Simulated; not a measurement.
All numbers below come from an electronic-structure code, DFT PBE, scalar-relativistic, plane waves, PAW. All cells share a 420 eV cutoff and Γ-centred k meshes spaced at most about 0.3 Å⁻¹ (about 0.25 or finer for metals, 2π included). No spin polarisation.

Temperature and zero-point effects are left out.

Two forms of CsYZnTe3 were relaxed alike.

A. Space group Pmmm (No. 47), orthorhombic, a = 4.149 Å, b = 6.403 Å, c = 8.371 Å. Cs has 4 Te at 3.73 Å, 4 Zn at 3.81 Å, 2 Cs at 4.15 Å and 4 Te at 4.67 Å; Y has 6 Te at 3.08–3.20 Å; around Zn lie 4 Te at 2.82 Å and 4 Cs at 3.81 Å; Te on a site of symmetry mm2 is surrounded by 2 Zn at 2.82 Å, 2 Y at 3.08 Å and 2 Cs at 3.73 Å; Te on a site of symmetry mmm has 2 Y at 3.20 Å, 2 Te at 4.15 Å, 8 Te at 4.44 Å and 4 Cs at 4.67 Å.

B. Space group P-6m2 (No. 187), hexagonal, a = 7.943 Å, c = 3.950 Å. Around Cs lie 2 Cs at 3.95 Å, 12 Te at 4.44 Å, 3 Y at 4.59 Å and 3 Zn at 4.59 Å; Y has 6 Te at 3.09 Å, 2 Y at 3.95 Å, 3 Zn at 4.59 Å and 3 Cs at 4.59 Å; Zn has 6 Te at 2.96 Å; Te is surrounded by 2 Zn at 2.96 Å, 2 Y at 3.09 Å, 6 Te at 3.83–4.12 Å and 4 Cs at 4.44 Å.

Question: Which is lower in energy, and by how much?

Answer: B is lower, by 92 meV/atom. A has space group Pmmm (No. 47), 37.1 Å³/atom and no gap on its mesh; B has space group P-6m2 (No. 187), 36.0 Å³/atom and no gap. Counting Te atoms around Cs, Y and Zn (those within 1.25 times the shortest such distance or 1.15 times the sum of covalent radii), A has Cs 4, Y 6, Zn 4 and B has Cs 12, Y 6, Zn 6. The denser one is the lower, and pressure would at first widen the difference. Both come from invented guesses. The lowest form computed isn't among them: it has space group Cmcm (No. 63), 37.6 Å³/atom, is reached from a measured cell (COD) and lies 0.36 eV/atom below the best shown.

Spin–orbit coupling, which can matter for Te, is left out. Cells relaxed within their symmetry can be saddle points. Some structure types and database cells were kept out of the candidates from the start, so a known form may be missing.
